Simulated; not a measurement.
A plane-wave DFT run (scalar-relativistic PAW potentials unless the input names others): input and command.

```yaml
crystal:
  lattice:
    - [-3.470578859, 0.0, 0.0]
    - [0.0, -3.470578859, 0.0]
    - [-1.0411736577, 0.0, 11.070139426]
  atoms:
    - { symbol: Ge, position: [-0.225, 1.0, 0.75] }
    - { symbol: Ge, position: [0.425, 0.5, 0.25] }
    - { symbol: S, position: [-0.0365086603, 0.5, 0.1216955344] }
    - { symbol: S, position: [0.8134913397, 0.5, 0.6216955344] }
    - { symbol: S, position: [0.2365086603, 1.0, 0.8783044656] }
    - { symbol: S, position: [0.3865086603, 1.0, 0.3783044656] }
basis:
  ecutwfc: 420
kpoints:
  mp_grid: { grid: [0, 8, 3] }
hamiltonian:
  xc: pbesol
scf:
  occupations: { method: gaussian, width: 0.05 }
  max_iter: 75
output:
  forces: true
  eigenvalues: true
  stress: true
```

```bash
dft run input.yaml --threads 2 --pin off --max-ram 5120MiB --backend cpu --events-out ev --progress --plain --runs-dir out
```

Question: Will this input run?

Answer: The program refuses it, because of a mesh with a zero (kpoints.mp_grid.grid: [8, 8, 3] → [0, 8, 3]). With the sound run's settings it is accepted.

Abridged log:
```
Error: invalid value for `kpoints.mp_grid.grid`: each dimension must be in 1..=255
```